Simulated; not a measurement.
# BiSCl, relaxed

Wanted: the geometry at rest of BiSCl (a crystal from a database, its volume scaled a little), relaxing the atoms in a fixed cell, and its electronic structure there.

Method: DFT, r2SCAN, no spin polarisation, plane waves, PAW.

### Step 1. Geometry

It takes space group Pnma (No. 62, orthorhombic). Conventional cell: a = 7.799 Å, b = 4.020 Å, c = 10.054 Å, α = 90.00°, β = 90.00°, γ = 90.00°. Around S (site symmetry m) lie 3 Bi at 2.62 to 2.73 Å. Bi (site symmetry m) has 3 S at 2.62 to 2.73 Å and 2 Cl at 2.95 Å as nearest neighbours. Cl (site symmetry m) has 2 Bi at 2.95 Å as nearest neighbours.

Its coordinates follow in the input file.

It starts from an earlier solution of the starting cell (checkpoint.read).

### Step 2. Relaxing

input.yaml

```yaml
crystal:
  lattice:
    - [7.798783, 0.0, 0.0]
    - [0.0, 4.020235, 0.0]
    - [0.0, 0.0, 10.053858]
  atoms:
    - { symbol: S, position: [0.8214, 0.25, 0.9514] }
    - { symbol: S, position: [0.6786, 0.75, 0.4514] }
    - { symbol: S, position: [0.3214, 0.25, 0.5486] }
    - { symbol: S, position: [0.1786, 0.75, 0.0486] }
    - { symbol: Bi, position: [0.13966, 0.25, 0.8677] }
    - { symbol: Bi, position: [0.36034, 0.75, 0.3677] }
    - { symbol: Bi, position: [0.63966, 0.25, 0.6323] }
    - { symbol: Bi, position: [0.86034, 0.75, 0.1323] }
    - { symbol: Cl, position: [0.5194, 0.25, 0.1927] }
    - { symbol: Cl, position: [0.9806, 0.75, 0.6927] }
    - { symbol: Cl, position: [0.0194, 0.25, 0.3073] }
    - { symbol: Cl, position: [0.4806, 0.75, 0.8073] }
  symmetry: { tolerance: 0.0003 }
kpoints:
  mp_grid: { grid: [4, 6, 3], shift: [0, 0, 0] }
magnetization:
  spin_polarized: false
scf:
  occupations: { method: methfessel_paxton, width: 0.113 }
  lower_state_search: "off"
hamiltonian:
  pseudopotentials: { kind: paw }
  xc: r2scan
basis:
  ecutwfc: 500
  fft_grid_basis: typed
relax:
  max_steps: 40
  f_tol: 0.03
output:
  forces: true
  stress: true
  eigenvalues: true
  bader: true
  populations: true
  elf: true
  write_potential: true
  volumetric_format: npy
  dos:
    e_range: [-12, 8]
    de: 0.05
    projected: { site_lists: { Bi: [Bi], Cl: [Cl], S: [S] } }
checkpoint:
  read: saved_state
```

The run is started by

```sh
dft run input.yaml --threads 2 --pin off --max-ram 3584MiB --backend cpu --events-out ev --progress --plain --runs-dir out
```

Standard output (excerpt; [...] marks lines left out):

```text
Warning: output.stress: scf.convergence.dr2_threshold = 1e-7 eV (the SCF's general default) is looser than the 1.2e-9 eV advised for a printed stress (1e-10 eV for each atom of the cell: 12). What an SCF threshold leaves in a stress goes as its square root, and in the free energy as the [...]
Warning: RAYON_NUM_THREADS=2 ignored (pool sized by the plan → 2); use --threads N
[...]
Pseudopotentials: kind: paw
Pseudopotential: S, paw, valence charge 6, recommended cutoff 500 eV (meta_gga), S.paw
Pseudopotential: Bi, paw, valence charge 15, recommended cutoff 500 eV (meta_gga), Bi.paw
Pseudopotential: Cl, paw, valence charge 7, recommended cutoff 500 eV (meta_gga), Cl.paw
Functional definition: r2SCAN
[...]
Crystal: 12 atoms, lattice volume = 315.218 Å³
Basis set: ecut = 500 eV, 8007 PW (Γ), exchange–correlation on 240×120×300 points (64 copies of the dense FFT grid, shifted against one another)
Bands: 68, of which v1, the nominal top of the filled ones, is band 56 counted from 1 (55 counted from 0)
Symmetry: 8 space group operations
Space group: Pnma (ITA 62), of the structure as read, at distance tolerance 2.0e-3 Å
k-points: 24 of 72
[...]
SCF iter   1: F=—  HF=-57610.913305 eV  |F-HF|=—  |Δ(HF+E_count)|=         —  Δρ=4.79e-4  dr2=2.52e-4  dr2_τ=3.11e-4  ethr=4.87e-7  ⟨swp⟩=3.2  Hψ=11034  notcnv=0
[...]
relax step   1: F+E_penalty+E_count = -57610.91542932 eV  Δ(F+E_penalty+E_count) = +0.000e0 eV  max|allowed force component| = 1.267e-1 eV/Å  Δτ_max = 0.0000 Å  (5 SCF iters, accepted)
[...]
relax step   3: F+E_penalty+E_count = -57610.93162883 eV  Δ(F+E_penalty+E_count) = -1.620e-2 eV  max|allowed force component| = 5.197e-2 eV/Å  Δτ_max = 0.0251 Å  (7 SCF iters, accepted)
[...]
relax step   4: F+E_penalty+E_count = -57610.93369671 eV  Δ(F+E_penalty+E_count) = -2.068e-3 eV  max|allowed force component| = 3.505e-2 eV/Å  Δτ_max = 0.0139 Å  (6 SCF iters, accepted)
```

### Step 3. The output, continued

Output, continued:

```text
SCF iter   1: F=—  HF=-57610.927380 eV  |F-HF|=—  |Δ(HF+E_count)|=         —  Δρ=5.71e-4  dr2=1.03e-3  dr2_τ=8.41e-3  ethr=4.59e-6  ⟨swp⟩=3.0  Hψ=3715  notcnv=0  defer=116
preconditioner: auto → Resta (q_TF=auto, 2.296 Å⁻¹)  ε∞=4.4  [insulator: Δε(μ)=2.170 eV  Ē_g=9.641 eV  σ=0.113 eV  W_gap=1.00  n_scr=64 (ndim 8)  ℏωp=17.7 eV  f_vac=0.042  D(μ)=-0.00/eV (n_scr^D=0)  ε∞_Penn≈4.4]
SCF iter   2: F=—  HF=-57610.934330 eV  |F-HF|=—  |Δ(HF+E_count)|=   6.95e-3  S|Δr|=    0.00e0  Δρ=2.27e-4  dr2=2.31e-4  dr2_τ=8.21e-6  ethr=9.18e-7  ⟨swp⟩=2.0  Hψ=3240  notcnv=0  defer=118
SCF iter   3: F=—  HF=-57610.934323 eV  |F-HF|=—  |Δ(HF+E_count)|=   6.49e-6  S|Δr|=    0.00e0  Δρ=1.37e-4  dr2=7.45e-5  dr2_τ=2.51e-6  ethr=2.07e-7  ⟨swp⟩=1.8  Hψ=1967  notcnv=0  defer=118
SCF iter   4: F=—  HF=-57610.934091 eV  |F-HF|=—  |Δ(HF+E_count)|=   2.32e-4  S|Δr|=    0.00e0  Δρ=2.05e-5  dr2=2.04e-6  dr2_τ=3.29e-7  ethr=6.65e-8  ⟨swp⟩=2.1  Hψ=2254  notcnv=0  defer=118
SCF iter   5: F=—  HF=-57610.934093 eV  |F-HF|=—  |Δ(HF+E_count)|=   1.07e-6  S|Δr|=    0.00e0  Δρ=9.23e-6  dr2=2.51e-7  dr2_τ=9.92e-9  ethr=1.82e-9  ⟨swp⟩=2.0  Hψ=2832  notcnv=0  defer=118
SCF iter   6: F=-57610.934093 eV  HF=-57610.934093 eV  |F-HF|=4.37e-9  |Δ(HF+E_count)|=   1.57e-7  S|Δr|=    0.00e0  Δρ=1.80e-6  dr2=1.60e-8  dr2_τ=1.65e-9  ethr=8.93e-11  ⟨swp⟩=14.3  Hψ=12622  notcnv=0
SCF 5 converged in 6 iterations: F = -57610.934093 eV  dr2 = 1.60e-8
relax step   5: F+E_penalty+E_count = -57610.93409271 eV  Δ(F+E_penalty+E_count) = -3.960e-4 eV  max|allowed force component| = 1.526e-2 eV/Å  Δτ_max = 0.0082 Å  (6 SCF iters, accepted)
iter 1 solved again at ethr=1.46e-11 eV; its pass at ethr=3.10e-3 eV (dr2=1.64e-8 eV) is discarded
SCF iter   1: F=—  HF=-57610.934093 eV  |F-HF|=—  |Δ(HF+E_count)|=         —  Δρ=1.80e-6  dr2=1.60e-8  dr2_τ=1.65e-9  ethr=1.46e-11  ⟨swp⟩=1.0  Hψ=4608  notcnv=0
preconditioner: auto → Resta (q_TF=auto, 2.296 Å⁻¹)  ε∞=4.4  [insulator: Δε(μ)=2.162 eV  Ē_g=9.642 eV  σ=0.113 eV  W_gap=1.00  n_scr=64 (ndim 8)  ℏωp=17.7 eV  f_vac=0.042  D(μ)=-0.00/eV (n_scr^D=0)  ε∞_Penn≈4.4]
SCF iter   2: F=-57610.934093 eV  HF=-57610.934093 eV  |F-HF|=1.79e-9  |Δ(HF+E_count)|=  1.02e-10  S|Δr|=    0.00e0  Δρ=8.56e-7  dr2=3.03e-9  dr2_τ=1.38e-10  ethr=1.42e-11  ⟨swp⟩=8.0  Hψ=9519  notcnv=0
SCF 6 converged in 2 iterations: F = -57610.934093 eV  dr2 = 3.03e-9
SCF converged after 2 iterations
Stability not checked: this state was not tested for a lower state beside it, because cold or Methfessel-Paxton smearing, or corrected tetrahedra, fill the levels in a way that the test cannot read (fill_not_monotonic; see scf.lower_state_search)
Free energy (F): -57610.934093 eV
Harris-Foulkes:  -57610.934093 eV  (|F-HF|=1.79e-9)
Internal energy: -57610.934093 eV  (E = F + TS)
E sigma→0 (E₀):  -57610.934093 eV
Fermi energy:    6.689693 eV
Step filling:    the computed levels leave a gap of 2.1618 eV = 19.1 smearing widths at the electron count; against every level under it full and every level over it empty, smearing changes F+E_penalty+E_count by +2.27e-40 meV and its σ→0 estimate by -1.02e-38 meV
--- Per-component energies (eV) ---
  E_band       = -688.975217
  E_kinetic    = 2265.518406
  E_local      = -8474.562680  (includes V_loc(G=0)·N_el)
  E_nonlocal   = 2483.731179
  E_hartree    = 2836.790968
  E_xc         = -1347.814026
  E_vxc        = -1541.671460  (∫ρ·V_xc dr)
  E_paw        = -47857.129839  (= ΣΔE_a)
  E_vpaw       = -1183.674473  (= ΣTr[D̂ρ^β])
  E_aug_tail   = -0.000902  (compensation charges beyond the density's cutoff)
  E_vtau       = 88.101524  (kinetic-family band-sum trace: ∫τ·v_τ [+ j·A + Jᵃ·Aᵃ] dr)
  E_ewald      = -7519.984693
  E_core_change = 2.517495  (= ΣΔE_core)
  E_smearing   = 0.000000  (= −TS)
  E_closure    = 0.000000  (closes the sum)
  Σ components = -57610.934093   (vs F -57610.934093, Δ=0.00e0)
--- Forces (eV/Å), atoms counted from 1 ---
  atom   1  S     -0.00626104     0.00000000    -0.01472285
  atom   2  S      0.00626104     0.00000000    -0.01472285
  atom   3  S     -0.00626104    -0.00000000     0.01472285
  atom   4  S      0.00626104     0.00000000     0.01472285
  atom   5  Bi    -0.01527548     0.00000000     0.01216478
  atom   6  Bi     0.01527548     0.00000000     0.01216478
  atom   7  Bi    -0.01527548     0.00000000    -0.01216478
  atom   8  Bi     0.01527548     0.00000000    -0.01216478
  atom   9  Cl     0.00382556     0.00000000    -0.01261734
  atom  10  Cl    -0.00382556     0.00000000    -0.01261734
  atom  11  Cl     0.00382556     0.00000000     0.01261734
  atom  12  Cl    -0.00382556     0.00000000     0.01261734
  max |Σ_I F_I| component: 3.04e-18 eV/Å
--- Stress (GPa, compression-positive) ---
        0.638167       0.000000       0.000000
        0.000000       0.285956       0.000000
        0.000000       0.000000       0.634106
  P = ⅓ Tr σ = 0.5194 GPa (5.194 kbar)
--- Band table (eV; the first three rows and the last of 24) ---
  k-point 0: bands = ["-17.5559", "-17.5532", "-17.5464", "-17.5459", "-17.5310", "-17.5304", "-17.5293", "-17.5287", "-17.5221", "-17.5188", "-17.5019", "-17.5003", "-17.4804", "-17.4795", "-17.4794", "-17.4778", "-17.4703", "-17.4676", "-17.4554", "-17.4550", "-9.5380", "-9.1929", "-9.0388", "-8.9348", "-8.1056", "-7.7186", "-6.4335", "-6.2378", "-4.3046", "-4.2236", "-2.8534", "-2.0209", "1.6482", "1.9745", "2.3421", "2.4542", "2.8195", "2.9517", "2.9898", "3.0700", "3.1876", "3.5717", "3.6490", "3.8373", "3.8472", "3.8813", "3.8839", "4.3803", "4.4591", "4.5925", "4.6041", "4.6222", "4.9276", "5.0828", "5.2037", "5.5139", "7.7685", "8.2142", "8.8122", "9.0690", "9.1988", "9.3616", "9.3818", "9.6238", "9.7963", "10.8246", "10.9099", "10.9179"]
  k-point 1: bands = ["-17.5553", "-17.5540", "-17.5462", "-17.5459", "-17.5308", "-17.5306", "-17.5291", "-17.5288", "-17.5213", "-17.5197", "-17.5015", "-17.5006", "-17.4802", "-17.4797", "-17.4791", "-17.4783", "-17.4695", "-17.4682", "-17.4553", "-17.4551", "-9.4726", "-9.3109", "-8.9971", "-8.9529", "-7.9935", "-7.8034", "-6.3817", "-6.2842", "-4.3075", "-4.2715", "-2.6300", "-2.2184", "1.6254", "1.7986", "2.4399", "2.7082", "2.7719", "2.9098", "2.9624", "3.1165", "3.3946", "3.5287", "3.6471", "3.6584", "3.9076", "3.9822", "4.0752", "4.2424", "4.3315", "4.4317", "4.5150", "4.5876", "4.9975", "5.1161", "5.3019", "5.4189", "7.8999", "8.2993", "8.5578", "9.0288", "9.1408", "9.3549", "9.4458", "9.5086", "10.1822", "10.6768", "10.8069", "10.8327"]
  k-point 2: bands = ["-17.5496", "-17.5474", "-17.5414", "-17.5407", "-17.5362", "-17.5362", "-17.5346", "-17.5344", "-17.5188", "-17.5156", "-17.5009", "-17.5000", "-17.4851", "-17.4834", "-17.4786", "-17.4774", "-17.4655", "-17.4634", "-17.4582", "-17.4569", "-9.4053", "-9.1155", "-8.9634", "-8.8853", "-7.9342", "-7.6253", "-6.3031", "-6.1535", "-4.4435", "-4.4371", "-2.9515", "-2.3201", "1.6512", "1.7984", "2.0374", "2.0539", "2.1841", "2.6245", "2.8862", "3.0162", "3.1161", "3.1704", "3.4518", "3.6134", "3.6175", "3.9144", "4.0009", "4.2651", "4.4959", "4.6648", "4.7267", "4.8187", "4.8564", "5.0431", "5.0540", "5.6067", "8.4780", "8.7948", "8.9860", "9.0277", "9.2428", "9.3802", "9.4359", "10.1619", "10.2426", "10.7505", "10.7985", "10.8658"]
  k-point 23: bands = ["-17.5613", "-17.5613", "-17.5613", "-17.5613", "-17.5197", "-17.5197", "-17.5197", "-17.5197", "-17.5057", "-17.5057", "-17.5057", "-17.5057", "-17.4866", "-17.4866", "-17.4866", "-17.4866", "-17.4539", "-17.4539", "-17.4539", "-17.4539", "-8.8168", "-8.8168", "-8.8168", "-8.8168", "-6.7503", "-6.7503", "-6.7503", "-6.7503", "-4.1038", "-4.1038", "-4.1038", "-4.1038", "1.2433", "1.2433", "1.2433", "1.2433", "2.3134", "2.3134", "2.3134", "2.3134", "3.2905", "3.2905", "3.2905", "3.2905", "3.8027", "3.8027", "3.8027", "3.8027", "4.3320", "4.3320", "4.3320", "4.3320", "4.7638", "4.7638", "4.7638", "4.7638", "9.3651", "9.3651", "9.3651", "9.3651", "9.8223", "9.8223", "9.8223", "9.8223", "10.9910", "10.9910", "10.9910", "10.9910"]
--- Relaxed structure (5 steps of the walk, 4 accepted, 0 SCFs on fresh bases) ---
  F+E_penalty+E_count = -57610.93409271 eV   max|allowed force component| = 1.526e-2 eV/Å
  atoms:
    - { symbol: S, position: [0.8212544494935297, 0.25, 0.9542360224252932] }
    - { symbol: S, position: [0.6787455505064707, 0.75, 0.45423602242529293] }
    - { symbol: S, position: [0.3212544494935295, 0.25, 0.5457639775747072] }
    - { symbol: S, position: [0.17874555050647056, 0.75, 0.04576397757470703] }
    - { symbol: Bi, position: [0.13654020505952555, 0.25, 0.866794414373539] }
    - { symbol: Bi, position: [0.3634597949404746, 0.75, 0.366794414373539] }
    - { symbol: Bi, position: [0.6365402050595256, 0.25, 0.633205585626461] }
    - { symbol: Bi, position: [0.8634597949404746, 0.75, 0.13320558562646112] }
    - { symbol: Cl, position: [0.519362524038969, 0.25, 0.19658678662458745] }
    - { symbol: Cl, position: [0.9806374759610313, 0.75, 0.6965867866245874] }
    - { symbol: Cl, position: [0.019362524038968907, 0.25, 0.30341321337541266] }
    - { symbol: Cl, position: [0.48063747596103124, 0.75, 0.8034132133754126] }
--- Löwdin populations: 12 sites ---
  site symbol       q [e]
     0      S      6.4079
     1      S      6.4079
     2      S      6.4079
     3      S      6.4079
     4     Bi     13.9971
     5     Bi     13.9971
     6     Bi     13.9971
     7     Bi     13.9971
     8     Cl      7.4681
     9     Cl      7.4681
    10     Cl      7.4681
    11     Cl      7.4681
  spilling = 0.004533 (of n_electrons = 112.000000)
--- Bader charges: 12 sites ---
  site symbol  charge [e]  shift [e]
     0      S     -0.8110     0.0010
     1      S     -0.8110     0.0010
     2      S     -0.8110     0.0010
     3      S     -0.8110     0.0010
     4     Bi      1.4827     0.0010
     5     Bi      1.4827     0.0010
     6     Bi      1.4827     0.0010
     7     Bi      1.4827     0.0010
     8     Cl     -0.6716     0.0000
     9     Cl     -0.6716     0.0000
    10     Cl     -0.6716     0.0000
    11     Cl     -0.6716     0.0000
  estimated error of the sums over rays = 2.7e-4 e
```

Run time: 4.3 min. Hardware: 2 threads of an x86-64 CPU, shared host; peak memory 1.7 GiB.

Step by step:

| step | energy from step 1 (eV/cell) | largest force component (eV/Å) |
| --- | --- | --- |
| 1 | 0.0000 | 0.1267 |
| 2x | 0.0056 | 0.2574 |
| 3 | -0.0162 | 0.0520 |
| 4 | -0.0183 | 0.0351 |
| 5 | -0.0187 | 0.0153 |

Step 1 is the start. 1 step was tried and not accepted (marked x).

The largest move, 0.04 Å, is shared by several atoms, Cl12 among them.

### Step 4. Density of states

Counts of states in windows (eV from the Fermi level; tetrahedra), total and projected:

| from | to | total | Bi p | Cl p | S p |
| --- | --- | --- | --- | --- | --- |
| -5.5 | -5.0 | 4.43 | 1.38 | 1.39 | 1.52 |
| -5.0 | -4.5 | 3.62 | 0.97 | 1.33 | 1.19 |
| -4.5 | -4.0 | 4.97 | 1.09 | 2.45 | 1.27 |
| -4.0 | -3.5 | 4.84 | 0.78 | 2.79 | 1.09 |
| -3.5 | -3.0 | 5.98 | 0.69 | 4.00 | 1.07 |
| -3.0 | -2.5 | 6.32 | 0.53 | 3.57 | 2.02 |
| -2.5 | -2.0 | 7.67 | 0.56 | 3.46 | 3.35 |
| -2.0 | -1.5 | 7.75 | 0.54 | 2.38 | 4.33 |
| -1.5 | -1.0 | 2.21 | 0.14 | 0.34 | 1.53 |
| -1.0 | -0.5 | 0.00 | 0.00 | 0.00 | 0.00 |
| -0.5 | 0.0 | 0.00 | 0.00 | 0.00 | 0.00 |
| 0.0 | 0.5 | 0.00 | 0.00 | 0.00 | 0.00 |
| 0.5 | 1.0 | 0.00 | 0.00 | 0.00 | 0.00 |
| 1.0 | 1.5 | 0.30 | 0.22 | 0.02 | 0.02 |
| 1.5 | 2.0 | 2.00 | 1.35 | 0.13 | 0.26 |

On the mesh the valence top lies at -1.08 eV and the conduction bottom at 1.08 eV on this scale.

### Step 5. How the electrons are shared

By element, from the tables in the log (a charge is positive for electrons lost): Löwdin charges also hold the electrons that the projection spills.

| element | atoms | Bader charge (e) | Bader volume (Å³) | Löwdin charge (e) |
| --- | --- | --- | --- | --- |
| S | 4 | -0.81 | 26.7 | -0.41 |
| Bi | 4 | +1.48 | 22.4 | +1.00 |
| Cl | 4 | -0.67 | 29.7 | -0.47 |

The Löwdin projection spills 0.5 % of the electrons and depends on the orbitals chosen; where it disagrees with Bader's partition, neither is an observable.

### Step 6. Fields in real space

Maps in the plane spanned by a and c at height 0.750 along b (axes of the input's cell), one cell: a runs left to right (24 points from zero), c bottom to top (26 points), 90° apart. Inside the augmentation spheres the fields are the smooth ones.

Valence density. Ten steps from '0' (0.01 e/Å³) to '9' (7.55 e/Å³), finer at the low end (step k begins (100^(k/10) - 1)/99 of the way up):
```
123455421000000000011111
012333211122221000000000
011111112345543100000000
111110013466665310000011
332100013563265310001233
654210013566665310012356
665310012356654210013566
265310001233332100013563
665310000011111110013466
543100000000011111112345
221000000000012333211122
000000011111123455421000
000000112222235555542100
000001234543345514542100
000012468875445655642100
000013589997444555532000
000013589997433333321000
000012468875311111111000
100001244543110001122221
110001122221100001244443
311111111000000012468875
433333321000000013589997
444555532000000013589997
445655642100000012468875
345514542100000001234543
235555542100000000112222
```

ELF. Ten even steps from '0' (0.00) to '9' (0.93):
```
257888861002431000000000
024676410168886100000000
000121002799998610000000
210000017998899830000012
874100038983389840002578
998510038997689730016899
689730016899998510038997
389840002578874100038983
899830000012210000017998
998610000000000121002799
886100000000024676410168
431000000000257888861002
000000111111478756886100
000001334432488400898400
000014443233489725998400
000035530114368999997100
000035530014336889861000
000025553344211243100000
000003555543100000124321
100000124321000003555543
211343100000000025553344
336889862000000035530014
368999997100000035530114
489725998400000014443233
488400898400000001334432
478756886100000000111111
```

Atoms within 0.2 Å of the plane, in fractions of a and c: S at (0.68, 0.45), S at (0.18, 0.05), Bi at (0.36, 0.37), Bi at (0.86, 0.13), Cl at (0.98, 0.70), Cl at (0.48, 0.80).

At the density minimum on some short contacts:

| contact | length (Å) | minimum at (fraction) | density (e/Å³) | ELF |
| --- | --- | --- | --- | --- |
| S1–Bi5 | 2.611 | 0.50 | 0.475 | 0.52 |
| Bi5–Cl10 | 2.906 | 0.50 | 0.232 | 0.21 |
| Cl9–S1 | 3.388 | 0.50 | 0.073 | 0.04 |

### Step 7. Results

| quantity | value |
| --- | --- |
| moves | 3 |
| energy gained | 1.6 meV/atom |
| largest move | 0.04 Å (Cl) |
| space group (0.01 Å), before / after | Pnma / Pnma |
| pressure left in the fixed cell | 0.5 GPa |
| gap (mesh) | 2.16 eV, indirect |
| least direct gap | 2.25 eV |
| Bader charges | S -0.81, Bi +1.48, Cl -0.67 e |

What this shows: In the fixed cell the largest move of an atom is 0.04 Å; the energy fell by 1.6 meV per atom. The run held to 8 symmetry operations, so a lower structure without them is not ruled out. The levels show a gap of 2.16 eV, with the least direct gap at 2.25 eV; within 0.7 eV of the edges the states project mainly on S p (64 %) and Cl p (22 %) below and Bi p (70 %) above. Spin-orbit coupling is left out, and with elements this heavy it can move the gap by tenths of an eV. Bi loses most charge (+1.48 e on average) and S gains most (-0.81 e). At the density minimum between Cl and S (3.39 Å) the ELF is 0.04 and the density 0.07 e/Å³, a closed-shell (ionic or weak) contact.

Keep in mind: the SCF threshold is loose for a stress.

The gaps are Kohn-Sham values of a semilocal functional, not quasiparticle or optical gaps. Such gaps usually fall short of the measured ones; spin-orbit coupling, left out here, narrows gaps with Bi, so the two errors partly cancel.
